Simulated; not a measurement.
NbW under changes of volume

One of the cells (16.911 Å³/atom); the others are scaled copies at fixed shape and fractional positions:

```xyz
2
Lattice="1.6174 -2.2736 0.0000 1.6174 2.2736 0.0000 0.0000 0.0000 4.5985" Properties=species:S:1:pos:R:3 pbc="T T T"
W     1.6174    0.0000    2.2992
Nb    0.0000    0.0000    0.0000
```

The cell comes from a database or a generator and needn't be the stable form of this composition.

| Property | Result |
| --- | --- |
| Program | unnamed code |
| Functional | PBEsol |
| Potentials or basis | all-electron LAPW, scalar-relativistic |
| Cutoff | 273 eV (chosen from the basis error) |
| Basis error allowed | 0.001 eV/atom |
| k mesh | 10 × 10 × 6 |
| Occupations | fermi-dirac, width 0.05 eV |
| Spin | no spin polarisation |

```csv
volume (Å³/atom),energy over the lowest point (meV/atom),pressure (GPa)
15.896,13.53,8.9
16.234,0.95,3.1
16.572,0.00,-2.1
16.911,9.50,-6.7
17.249,28.38,-10.9
17.587,?,?
17.925,90.59,-18.1
```

Q: What does the run at 17.587 Å³/atom give?

A: Energy over the lowest point 55.69 meV/atom; pressure -14.7 GPa.

Worked out: A Birch-Murnaghan fit of order 3 (a polynomial in V^(-2/3)) to the other rows has its minimum at 16.43 Å³/atom with B0 = V·E''(V) = 251 GPa and B' = 4.2 at fixed shape and positions, which overstates the stiffness. It gives 55.69 meV/atom at 17.587 Å³/atom, against the run's 55.69, and -dE/dV = -14.8 GPa, against -14.7.

Energies are extrapolated to zero smearing.

The runs don't all hold the same shells in valence.

Run times: 7 timed runs behind this (PBEsol single point; inputs of 2 atoms) took 40 to 57 s of wall time each (median 46 s), on one thread of AMD EPYC 7R43 (Zen 3). Launch command: `dft run input.yaml --threads 1 --pin off --max-ram 3072MiB --backend cpu --events-out ev --progress --plain --runs-dir out`. The hosts were shared with other jobs. The program was a development build.
